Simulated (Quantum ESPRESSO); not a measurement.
TbO2 under changes of volume

One of the cells (11.853 Å³/atom); the others are scaled copies at fixed shape and fractional positions:

```
Tb O
1.0
     0.00000    2.61000    2.61000
     2.61000    0.00000    2.61000
     2.61000    2.61000    0.00000
Tb O
1 2
Direct
  0.00000 0.00000 0.00000
  0.75000 0.75000 0.75000
  0.25000 0.25000 0.25000
```

```yaml
Program: Quantum ESPRESSO 7.5
Functional: rev-vdW-DF2
Potentials_or_basis: SSSP 1.3 efficiency PBE
Cutoff: 748 eV
Density_cutoff: 5987 eV
k_mesh: 6 × 6 × 6
Occupations: fermi-dirac, width 0.05 eV
Spin: collinear spin, ferromagnetic start
Starting_moments: "[6.0, 0.0, 0.0] μB"
```

```csv
volume (Å³/atom),energy over the lowest point (meV/atom),pressure (GPa),gap on the mesh (eV)
11.142,100.67,26.3,0.30
11.379,65.83,20.4,0.28
11.616,39.27,15.1,0.27
11.853,?,?,?
12.090,7.60,6.2,0.26
12.327,1.12,2.2,0.25
12.564,0.00,-1.2,0.24
```

Q: What does the run at 11.853 Å³/atom give?

A: Energy over the lowest point 20.08 meV/atom; pressure 10.4 GPa; gap on the mesh 0.27 eV.

Worked out: A Birch-Murnaghan fit of order 3 (a polynomial in V^(-2/3)) to the other rows has its minimum at 12.50 Å³/atom with B0 = V·E''(V) = 178 GPa and B' = 4.5. It gives 20.10 meV/atom at 11.853 Å³/atom, against the run's 20.08, and -dE/dV = 10.6 GPa, against 10.4. A straight line through the other rows of the gap, of slope -0.447 eV per unit of ln V, gives 0.27 eV, against the run's 0.27.

Energies are extrapolated to zero smearing.

Caveats: the potentials were made for another functional, which shifts forces and pressure; the magnetic or orbital state may not be the lowest; spin-orbit coupling is left out, which moves the levels of the heavy elements; without U or exact exchange the f levels are misplaced, which can shift volumes.

A mesh can miss the band edges.

Time and hardware: 7 timed runs behind this (rev-vdW-DF2 single point; inputs of 3 atoms) took 2.3 to 2.7 min of wall time each (median 2.5 min), on one thread of Arm Neoverse V2. Launch command: `OMP_NUM_THREADS=1 pw.x -in pw.in > pw.out`. The hosts were shared with other jobs.
